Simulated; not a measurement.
# ZrSeS (P3m1): a series of runs

One crystal, ZrSeS, is run at these levels: r2SCAN, PBEsol; tasks: band structure, single point, equation of state.

Everything below comes from runs of the program. Logs are shortened: lines on timing, memory, paths and dates and some standing lists are left out, and cuts for length are marked.

## (1) The crystal as given

It takes space group P3m1 (No. 156, trigonal). The conventional cell has a = 3.750 Å, b = 3.750 Å, c = 6.235 Å, α = 90.00°, β = 90.00°, γ = 120.00°. Zr (site symmetry 3m) is surrounded by 3 S at 2.57 Å and 3 Se at 2.70 Å. Around Se (site symmetry 3m) lie 3 Zr at 2.70 Å. Around S (site symmetry 3m) lie 3 Zr at 2.57 Å.

The cell comes from a database or a generator and needn't be the stable form of this composition.

## (2) Band structure, r2SCAN

The input, input.yaml:

```yaml
crystal:
  lattice:
    - [3.7500238339, 0.0, 0.0]
    - [-1.8750119169, 3.2476159049, 0.0]
    - [0.0, 0.0, 6.2348208942]
  atoms:
    - { symbol: Zr, position: [0.0, 0.0, 0.01250955] }
    - { symbol: Se, position: [0.6666666667, 0.3333333333, 0.75337843] }
    - { symbol: S, position: [0.3333333333, 0.6666666667, 0.23411203] }
hamiltonian:
  xc: r2scan
  pseudopotentials: { kind: paw }
kpoints:
  mp_grid: { grid: [8, 8, 5] }
  band_path:
    path:
      - [[0.0, 0.0, 0.0], [0.5, 0.0, 0.0], [0.3333333333, 0.3333333333, 0.0], [0.0, 0.0, 0.0], [0.0, 0.0, 0.5], [0.5, 0.0, 0.5], [0.3333333333, 0.3333333333, 0.5], [0.0, 0.0, 0.5]]
      - [[0.5, 0.0, 0.5], [0.5, 0.0, 0.0]]
      - [[0.3333333333, 0.3333333333, 0.0], [0.3333333333, 0.3333333333, 0.5]]
    npoints: 14
scf:
  occupations: { method: fermi_dirac, width: 0.05 }
  n_extra_bands: 7
output:
  forces: true
  stress: true
  eigenvalues: true
  fatbands: false
```

Potentials or basis: built-in PAW.

Command:

```bash
dft run input.yaml --threads 2 --pin off --max-ram 5632MiB --backend cpu --events-out ev --progress --plain --runs-dir out
```

Log:

```text
Warning: RAYON_NUM_THREADS=2 ignored (pool sized by the plan → 2); use --threads N
scf.n_extra_bands = 7 over 17 filled bands (N_el = 34.0): the run solves 24 bands
Engine: dft, aarch64-unknown-linux-gnu
Pseudopotentials: kind: paw
Pseudopotential: Zr, paw, valence charge 12, recommended cutoff 500 eV (meta_gga), Zr.paw
Pseudopotential: Se, paw, valence charge 16, recommended cutoff 500 eV (meta_gga), Se.paw
Pseudopotential: S, paw, valence charge 6, recommended cutoff 500 eV (meta_gga), S.paw
Functional definition: r2SCAN
  parameter k0 = 0.174
  parameter k1 = 0.065
  parameter a1 = 4.9479
  exchange = r2scan_x(k0 = k0, k1 = k1, a1 = a1)
  correlation = r2scan_c
Crystal: 3 atoms, lattice volume = 75.932 Å³
Basis set: ecut = 500 eV, 1943 PW (Γ), exchange–correlation on 120×120×192 points (64 copies of the dense FFT grid, shifted against one another)
Bands: 24, of which v1, the nominal top of the filled ones, is band 17 counted from 1 (16 counted from 0)
Symmetry: 6 space group operations
Space group: P3m1 (ITA 156), of the structure as read, at distance tolerance 4.2e-5 Å
k-points: 40 of 320 (time reversal used)
Non-local potential: Zr, projectors of the file, l = 0: 3, l = 1: 2, l = 2: 2, l = 3: 2
Non-local potential: Se, projectors of the file, l = 0: 2, l = 1: 2, l = 2: 3, l = 3: 1
Non-local potential: S, projectors of the file, l = 0: 2, l = 1: 2, l = 2: 2
PAW form: soft (Blöchl's): semilocal exchange-correlation on the pseudo side does not see the compensation charge
PAW frozen core: Zr, regenerated for the run's functional (the file was generated under x = pbe(κ = 0.804, μ = 0.2195149727645171), c = pbe(β = 0.06672455060314922))
PAW frozen core: Se, regenerated for the run's functional (the file was generated under x = pbe(κ = 0.804, μ = 0.2195149727645171), c = pbe(β = 0.06672455060314922))
PAW frozen core: S, regenerated for the run's functional (the file was generated under x = pbe(κ = 0.804, μ = 0.2195149727645171), c = pbe(β = 0.06672455060314922))
PAW one-centre angular grid: Zr, 590 points (default); XC on 160 Gauss nodes
PAW one-centre angular grid: Se, 590 points (default); XC on 160 Gauss nodes
PAW one-centre angular grid: S, 302 points (default); XC on 160 Gauss nodes
Initial density: superposition of atomic densities (neutral atoms: chi_scale 0, normalization atom), corrected by the library's trained network
Initial wavefunctions: pseudopotential atomic-orbital guess
Functional: x = r2scan, c = r2scan; τ floored in thin density (d = 2e-4 eV/Å³)
SCF iter   1: F=—  HF=-10584.028491 eV  |F-HF|=—  |Δ(HF+E_count)|=         —  Δρ=8.83e-3  dr2=1.61e-1  dr2_τ=2.77e-2  ethr=1.77e-3  ⟨swp⟩=5.8  Hψ=4516  notcnv=0
preconditioner: auto → Resta (q_TF=auto, 2.386 Å⁻¹)  ε∞=4.0  [insulator: Δε(μ)=1.201 eV  Ē_g=9.873 eV  σ=0.050 eV  W_gap=1.00  n_scr=22 (ndim 8)  ℏωp=17.0 eV  f_vac=0.070  D(μ)=0.00/eV (n_scr^D=0)  ε∞_Penn≈4.0]
SCF iter   2: F=—  HF=-10584.029517 eV  |F-HF|=—  |Δ(HF+E_count)|=   1.03e-3  Δρ=3.12e-3  dr2=5.05e-3  dr2_τ=3.24e-3  ethr=4.75e-4  ⟨swp⟩=3.0  Hψ=1911  notcnv=0  defer=72
SCF iter   3: F=—  HF=-10584.030656 eV  |F-HF|=—  |Δ(HF+E_count)|=   1.14e-3  Δρ=1.62e-3  dr2=1.32e-3  dr2_τ=7.48e-5  ethr=1.48e-5  ⟨swp⟩=2.8  Hψ=1572  notcnv=0  defer=72
SCF iter   4: F=—  HF=-10584.031013 eV  |F-HF|=—  |Δ(HF+E_count)|=   3.57e-4  Δρ=3.75e-4  dr2=8.67e-5  dr2_τ=4.39e-6  ethr=3.89e-6  ⟨swp⟩=2.8  Hψ=1315  notcnv=0  defer=72
SCF iter   5: F=—  HF=-10584.031034 eV  |F-HF|=—  |Δ(HF+E_count)|=   2.07e-5  Δρ=8.21e-5  dr2=5.49e-6  dr2_τ=5.66e-7  ethr=2.55e-7  ⟨swp⟩=2.0  Hψ=1525  notcnv=0  defer=72
SCF iter   6: F=—  HF=-10584.031037 eV  |F-HF|=—  |Δ(HF+E_count)|=   3.01e-6  Δρ=2.97e-5  dr2=8.02e-7  dr2_τ=8.15e-8  ethr=1.61e-8  ⟨swp⟩=2.9  Hψ=1522  notcnv=0  defer=72
SCF iter   7: F=-10584.031038 eV  HF=-10584.031038 eV  |F-HF|=1.65e-8  |Δ(HF+E_count)|=   4.97e-7  Δρ=7.84e-6  dr2=5.64e-8  dr2_τ=4.44e-9  ethr=2.94e-10  ⟨swp⟩=8.2  Hψ=4719  notcnv=0
SCF 1 converged in 7 iterations: F = -10584.031038 eV  dr2 = 5.64e-8
NSCF: frozen V_eff on 129 k-points
SCF converged after 7 iterations
Free energy (F): -10584.031038 eV
Harris-Foulkes:  -10584.031038 eV  (|F-HF|=1.65e-8)
Internal energy: -10584.031036 eV  (E = F + TS)
E sigma→0 (E₀):  -10584.031037 eV
Entropy (-TS):   -0.000002 eV (-0.001 meV/atom)
Fermi energy:    7.634289 eV
--- Per-component energies (eV) ---
  E_band       = -580.567350
  E_kinetic    = 557.084530
  E_local      = -4012.471237  (includes V_loc(G=0)·N_el)
  E_nonlocal   = -490.289164
  E_hartree    = 1816.331844
  E_xc         = -346.766497
  E_vxc        = -412.281771  (∫ρ·V_xc dr)
  E_paw        = -5504.216039  (= ΣΔE_a)
  E_vpaw       = 122.785995  (= ΣTr[D̂ρ^β])
  E_aug_tail   = -0.000197  (compensation charges beyond the density's cutoff)
  E_vtau       = 21.941418  (kinetic-family band-sum trace: ∫τ·v_τ [+ j·A + Jᵃ·Aᵃ] dr)
  E_ewald      = -2601.664997
  E_core_change = -2.039279  (= ΣΔE_core)
  E_smearing   = -0.000002  (= −TS)
  E_closure    = 0.000000  (closes the sum)
  Σ components = -10584.031038   (vs F -10584.031038, Δ=0.00e0)
--- Forces (eV/Å), atoms counted from 1 ---
  atom   1  Zr     0.00000000    -0.00000000     0.00137230
  atom   2  Se    -0.00000000     0.00000000     0.02031524
  atom   3  S      0.00000000    -0.00000000    -0.02182530
  max |Σ_I F_I| component: 1.38e-4 eV/Å
--- Stress (GPa, compression-positive) ---
       -0.040161      -0.000000      -0.000000
       -0.000000      -0.040161       0.000000
       -0.000000       0.000000      -0.024692
  P = ⅓ Tr σ = -0.0350 GPa (-0.350 kbar)
--- Band table (eV; the first three rows and the last of 40) ---
  k-point 0: bands = ["-43.8390", "-40.0892", "-40.0892", "-40.0819", "-40.0819", "-40.0790", "-21.1733", "-21.0495", "-21.0495", "-6.2634", "-4.9550", "2.6482", "4.1400", "4.1400", "6.9347", "7.1385", "7.1385", "8.7188", "8.7188", "9.4810", "12.0855", "12.0855", "12.8603", "13.4004"]
  k-point 1: bands = ["-43.8390", "-40.0892", "-40.0892", "-40.0819", "-40.0819", "-40.0790", "-21.1734", "-21.0495", "-21.0495", "-6.2085", "-5.0412", "2.8899", "4.1487", "4.1487", "6.4014", "7.1029", "7.1029", "8.7118", "8.7118", "9.6577", "12.1795", "12.1795", "13.1390", "13.7073"]
  k-point 2: bands = ["-43.8390", "-40.0892", "-40.0892", "-40.0819", "-40.0819", "-40.0790", "-21.1735", "-21.0495", "-21.0495", "-6.1001", "-5.1986", "3.4238", "4.1630", "4.1630", "5.5200", "7.0465", "7.0465", "8.7001", "8.7001", "9.8212", "12.3384", "12.3384", "13.4679", "14.6250"]
  k-point 39: bands = ["-43.8234", "-40.0889", "-40.0879", "-40.0818", "-40.0816", "-40.0785", "-21.2259", "-21.1652", "-21.1166", "-5.2082", "-4.8859", "3.1601", "3.5539", "4.1426", "4.8658", "5.0755", "5.4730", "9.2246", "10.0201", "10.2399", "12.0397", "12.9064", "14.8677", "15.6321"]
```

bands.tsv:

```text
# k_distance	band_0	band_1	band_2	band_3	band_4	band_5	band_6	band_7	band_8	band_9	band_10	band_11	band_12	band_13	band_14	band_15	band_16	band_17	band_18	band_19	band_20	band_21	band_22	band_23
# fermi_ev = 7.634289
[... 146 lines left out ...]
6.725371	-51.457396	-47.723165	-47.722134	-47.716085	-47.715936	-47.712797	-28.837207	-28.828040	-28.749906	-12.810369	-12.528997	-4.274603	-3.994039	-3.847700	-2.609122	-2.521643	-2.442425	1.820604	2.267530	2.486013	4.642529	5.080282	7.846129	7.910405
6.761362	-51.457396	-47.723165	-47.722134	-47.716085	-47.715936	-47.712797	-28.837208	-28.828041	-28.749918	-12.810415	-12.529080	-4.276318	-4.000756	-3.835081	-2.627046	-2.509524	-2.438775	1.822341	2.261943	2.473919	4.659013	5.112617	7.854425	7.878005
6.797354	-51.457396	-47.723165	-47.722134	-47.716085	-47.715936	-47.712797	-28.837210	-28.828043	-28.749915	-12.810430	-12.529108	-4.276899	-4.003011	-3.830723	-2.633197	-2.505431	-2.437538	1.822928	2.260060	2.469837	4.664608	5.123799	7.835284	7.888900
```

It took 19 s on 2 threads of Arm Neoverse V2, shared host; peak memory 0.54 GiB.

What came out:

```yaml
Free_energy: -10584.0310 eV
Pressure: 0.0 GPa
Largest_force: 0.022 eV/Å
Band_gap_on_the_k_mesh: 1.02 eV, indirect (least direct gap 1.58 eV)
Band_gap_along_the_path: 1.00 eV, indirect (least direct gap 1.58 eV)
```

Forces on the atoms (eV/Å):
```
Zr   0.000  0.000  0.001
Se   0.000  0.000  0.020
S    0.000  0.000 -0.022
```

Levels at the corners of the path, in eV from the valence-band top:
| point | band 14 | band 15 | band 16 | band 17 | band 18 | band 19 | band 20 | band 21 |
| --- | --- | --- | --- | --- | --- | --- | --- | --- |
| Γ | -3.00 | -0.20 | 0.00 | 0.00 | 1.58 | 1.58 | 2.34 | 4.95 |
| M | -2.74 | -2.62 | -1.87 | -1.19 | 1.16 | 3.17 | 3.48 | 5.55 |
| K | -3.27 | -2.38 | -2.04 | -1.72 | 2.27 | 2.93 | 3.34 | 4.70 |
| Γ | -3.00 | -0.20 | 0.00 | 0.00 | 1.58 | 1.58 | 2.34 | 4.95 |
| A | -2.97 | -1.80 | -0.10 | -0.10 | 1.56 | 1.56 | 2.70 | 5.23 |
| L | -2.84 | -2.46 | -1.03 | -1.01 | 1.00 | 3.16 | 3.46 | 5.16 |
| H | -3.33 | -2.14 | -2.01 | -1.94 | 2.32 | 2.76 | 2.97 | 5.16 |
| A | -2.97 | -1.80 | -0.10 | -0.10 | 1.56 | 1.56 | 2.70 | 5.23 |
| L | -2.84 | -2.46 | -1.03 | -1.01 | 1.00 | 3.16 | 3.46 | 5.16 |
| M | -2.74 | -2.62 | -1.87 | -1.19 | 1.16 | 3.17 | 3.48 | 5.55 |
| K | -3.27 | -2.38 | -2.04 | -1.72 | 2.27 | 2.93 | 3.34 | 4.70 |
| H | -3.33 | -2.14 | -2.01 | -1.94 | 2.32 | 2.76 | 2.97 | 5.16 |

Caveat: the PAW data sets come from PBE, with cores solved anew for the run's functional, which leaves a small shift of forces and pressure. r2SCAN opens gaps a little over a GGA but as a rule still falls short of measured ones.

## (3) Single point, r2SCAN, 23.79 Å³/atom (volume scaled by 0.94)

The input, input.yaml:

```yaml
crystal:
  lattice:
    - [3.673471255, 0.0, 0.0]
    - [-1.8367356275, 3.1813194269, 0.0]
    - [0.0, 0.0, 6.1075439383]
  atoms:
    - { symbol: Zr, position: [0.0, 0.0, 0.01250955] }
    - { symbol: Se, position: [0.6666666667, 0.3333333333, 0.75337843] }
    - { symbol: S, position: [0.3333333333, 0.6666666667, 0.23411203] }
hamiltonian:
  xc: r2scan
  pseudopotentials: { kind: paw }
kpoints:
  mp_grid: { grid: [8, 8, 5] }
scf:
  occupations: { method: fermi_dirac, width: 0.05 }
output:
  forces: true
  stress: true
  eigenvalues: true
```

Potentials or basis: built-in PAW.

Command:

```bash
dft run input.yaml --threads 2 --pin off --max-ram 5632MiB --backend cpu --events-out ev --progress --plain --runs-dir out
```

Log:

```text
Warning: RAYON_NUM_THREADS=2 ignored (pool sized by the plan → 2); use --threads N
Engine: dft, aarch64-unknown-linux-gnu
Pseudopotentials: kind: paw
Pseudopotential: Zr, paw, valence charge 12, recommended cutoff 500 eV (meta_gga), Zr.paw
Pseudopotential: Se, paw, valence charge 16, recommended cutoff 500 eV (meta_gga), Se.paw
Pseudopotential: S, paw, valence charge 6, recommended cutoff 500 eV (meta_gga), S.paw
Functional definition: r2SCAN
  parameter k0 = 0.174
  parameter k1 = 0.065
  parameter a1 = 4.9479
  exchange = r2scan_x(k0 = k0, k1 = k1, a1 = a1)
  correlation = r2scan_c
Crystal: 3 atoms, lattice volume = 71.376 Å³
[... 47 lines left out ...]
  E_ewald      = -2655.881881
  E_core_change = -2.039279  (= ΣΔE_core)
  E_smearing   = -0.000004  (= −TS)
  E_closure    = 0.000000  (closes the sum)
  Σ components = -10583.950873   (vs F -10583.950873, Δ=0.00e0)
--- Forces (eV/Å), atoms counted from 1 ---
  atom   1  Zr     0.00000000     0.00000000     0.02281382
  atom   2  Se     0.00000000    -0.00000000    -0.75039997
  atom   3  S      0.00000000     0.00000000     0.72745097
  max |Σ_I F_I| component: 1.35e-4 eV/Å
--- Stress (GPa, compression-positive) ---
        6.298372       0.000000       0.000000
        0.000000       6.298372      -0.000000
        0.000000      -0.000000       5.332564
  P = ⅓ Tr σ = 5.9764 GPa (59.764 kbar)
--- Band table (eV; the first three rows and the last of 40) ---
  k-point 0: bands = ["-42.8089", "-39.3258", "-39.3258", "-39.3171", "-39.3171", "-39.3141", "-20.2025", "-20.0450", "-20.0450", "-5.7390", "-4.2429", "3.1524", "4.7551", "4.7551", "7.7407", "7.9935", "7.9935", "9.5477", "9.5477", "10.3733", "13.1873"]
  k-point 1: bands = ["-42.8089", "-39.3258", "-39.3258", "-39.3171", "-39.3171", "-39.3141", "-20.2026", "-20.0450", "-20.0450", "-5.6763", "-4.3459", "3.4216", "4.7646", "4.7646", "7.1530", "7.9531", "7.9531", "9.5392", "9.5392", "10.6037", "13.2993"]
  k-point 2: bands = ["-42.8089", "-39.3258", "-39.3258", "-39.3171", "-39.3171", "-39.3141", "-20.2029", "-20.0450", "-20.0450", "-5.5515", "-4.5335", "4.0198", "4.7801", "4.7801", "6.1859", "7.8892", "7.8892", "9.5251", "9.5251", "10.8194", "13.4906"]
  k-point 39: bands = ["-42.7874", "-39.3254", "-39.3238", "-39.3170", "-39.3167", "-39.3134", "-20.2764", "-20.1965", "-20.1254", "-4.5482", "-4.1907", "3.7302", "4.1307", "4.8035", "5.5450", "5.7719", "6.2114", "10.0861", "10.9827", "11.2144", "13.1190"]
```

Run time: 7 s. Hardware: 2 threads of Arm Neoverse V2, shared host; peak memory 0.47 GiB.

What came out:

- Free energy: -10583.9509 eV
- Pressure: 6.0 GPa
- Largest force: 0.750 eV/Å
- Band gap on the k mesh: 0.94 eV, indirect (least direct gap 1.55 eV)

Caveat: odd divisions of the mesh miss points on the zone boundary, where band edges often lie, so the gap on the mesh can be too wide; the PAW data sets come from PBE, with cores solved anew for the run's functional, which leaves a small shift of forces and pressure.

## (4) Single point, r2SCAN, 24.30 Å³/atom (volume scaled by 0.96)

input.yaml, as its differences from that of step 3:

```diff
@@ -2,5 +2,5 @@
   lattice:
-    - [3.673471255, 0.0, 0.0]
-    - [-1.8367356275, 3.1813194269, 0.0]
-    - [0.0, 0.0, 6.1075439383]
+    - [3.6993416233, 0.0, 0.0]
+    - [-1.8496708116, 3.203723823, 0.0]
+    - [0.0, 0.0, 6.1505562282]
   atoms:
@@ -20 +20,5 @@
   eigenvalues: true
+  write_density: true
+  write_potential: true
+  elf: true
+  volumetric_format: npy
```

Command:

```bash
dft run input.yaml --threads 2 --pin off --max-ram 5632MiB --backend cpu --events-out ev --progress --plain --runs-dir out
```

It took 9.1 s on 2 threads of Arm Neoverse V2, shared host; peak memory 0.48 GiB.

The run converged. Its results:

* Free energy: -10583.9969 eV
* Pressure: 3.8 GPa
* Largest force: 0.474 eV/Å
* Band gap on the k mesh: 0.97 eV, indirect (least direct gap 1.57 eV)

Caveat: odd divisions of the mesh miss points on the zone boundary, where band edges often lie, so the gap on the mesh can be too wide; the PAW data sets come from PBE, with cores solved anew for the run's functional, which leaves a small shift of forces and pressure.

## (5) Single point, r2SCAN, 24.80 Å³/atom (volume scaled by 0.98)

input.yaml, as its differences from that of step 4:

```diff
@@ -2,5 +2,5 @@
   lattice:
-    - [3.6993416233, 0.0, 0.0]
-    - [-1.8496708116, 3.203723823, 0.0]
-    - [0.0, 0.0, 6.1505562282]
+    - [3.7248551304, 0.0, 0.0]
+    - [-1.8624275651, 3.2258191683, 0.0]
+    - [0.0, 0.0, 6.1929751978]
   atoms:
@@ -20,5 +20 @@
   eigenvalues: true
-  write_density: true
-  write_potential: true
-  elf: true
-  volumetric_format: npy
```

Command:

```bash
dft run input.yaml --threads 2 --pin off --max-ram 5632MiB --backend cpu --events-out ev --progress --plain --runs-dir out
```

Run time: 7 s. Hardware: 2 threads of Arm Neoverse V2, shared host; peak memory 0.52 GiB.

It converged, with:

| Quantity | Value |
| --- | --- |
| Free energy | -10584.0230 eV |
| Pressure | 1.8 GPa |
| Largest force | 0.218 eV/Å |
| Band gap on the k mesh | 1.00 eV, indirect (least direct gap 1.57 eV) |

Caveat: odd divisions of the mesh miss points on the zone boundary, where band edges often lie, so the gap on the mesh can be too wide; the PAW data sets come from PBE, with cores solved anew for the run's functional, which leaves a small shift of forces and pressure.

## (6) Single point, r2SCAN, 25.31 Å³/atom

input.yaml, as its differences from that of step 5:

```diff
@@ -2,5 +2,5 @@
   lattice:
-    - [3.7248551304, 0.0, 0.0]
-    - [-1.8624275651, 3.2258191683, 0.0]
-    - [0.0, 0.0, 6.1929751978]
+    - [3.7500238339, 0.0, 0.0]
+    - [-1.8750119169, 3.2476159049, 0.0]
+    - [0.0, 0.0, 6.2348208942]
   atoms:
```

Potentials or basis: built-in PAW.

Command:

```bash
dft run input.yaml --threads 2 --pin off --max-ram 5632MiB --backend cpu --events-out ev --progress --plain --runs-dir out
```

It took 8.3 s on 2 threads of Arm Neoverse V2, shared host; peak memory 0.52 GiB.

The run converged. Its results:

| Quantity | Value |
| --- | --- |
| Free energy | -10584.0310 eV |
| Pressure | 0.0 GPa |
| Largest force | 0.022 eV/Å |
| Band gap on the k mesh | 1.02 eV, indirect (least direct gap 1.58 eV) |

Caveat: odd divisions of the mesh miss points on the zone boundary, where band edges often lie, so the gap on the mesh can be too wide; the PAW data sets come from PBE, with cores solved anew for the run's functional, which leaves a small shift of forces and pressure.

## (7) Single point, r2SCAN, 25.82 Å³/atom (volume scaled by 1.02)

input.yaml, as its differences from that of step 6:

```diff
@@ -2,5 +2,5 @@
   lattice:
-    - [3.7500238339, 0.0, 0.0]
-    - [-1.8750119169, 3.2476159049, 0.0]
-    - [0.0, 0.0, 6.2348208942]
+    - [3.7748591526, 0.0, 0.0]
+    - [-1.8874295762, 3.2691239218, 0.0]
+    - [0.0, 0.0, 6.2761123021]
   atoms:
```

Command:

```bash
dft run input.yaml --threads 2 --pin off --max-ram 5632MiB --backend cpu --events-out ev --progress --plain --runs-dir out
```

Run time: 7.5 s. Hardware: 2 threads of Arm Neoverse V2, shared host; peak memory 0.52 GiB.

The run converged. Its results:

```yaml
Free_energy: -10584.0228 eV
Pressure: -1.7 GPa
Largest_force: 0.242 eV/Å
Band_gap_on_the_k_mesh: 1.04 eV, indirect (least direct gap 1.58 eV)
```

Caveat: odd divisions of the mesh miss points on the zone boundary, where band edges often lie, so the gap on the mesh can be too wide; the PAW data sets come from PBE, with cores solved anew for the run's functional, which leaves a small shift of forces and pressure.

## (8) Single point, r2SCAN, 26.32 Å³/atom (volume scaled by 1.04)

input.yaml, as its differences from that of step 7:

```diff
@@ -2,5 +2,5 @@
   lattice:
-    - [3.7748591526, 0.0, 0.0]
-    - [-1.8874295762, 3.2691239218, 0.0]
-    - [0.0, 0.0, 6.2761123021]
+    - [3.7993719119, 0.0, 0.0]
+    - [-1.8996859559, 3.290352594, 0.0]
+    - [0.0, 0.0, 6.3168674201]
   atoms:
@@ -20 +20,5 @@
   eigenvalues: true
+  write_density: true
+  write_potential: true
+  elf: true
+  volumetric_format: npy
```

Command:

```bash
dft run input.yaml --threads 2 --pin off --max-ram 5632MiB --backend cpu --events-out ev --progress --plain --runs-dir out
```

It took 9.5 s on 2 threads of Arm Neoverse V2, shared host; peak memory 0.53 GiB.

It converged, with:

| Quantity | Value |
| --- | --- |
| Free energy | -10583.9999 eV |
| Pressure | -3.1 GPa |
| Largest force | 0.448 eV/Å |
| Band gap on the k mesh | 1.06 eV, indirect (least direct gap 1.59 eV) |

Caveat: odd divisions of the mesh miss points on the zone boundary, where band edges often lie, so the gap on the mesh can be too wide; the PAW data sets come from PBE, with cores solved anew for the run's functional, which leaves a small shift of forces and pressure.

[end of part 1 of 2]
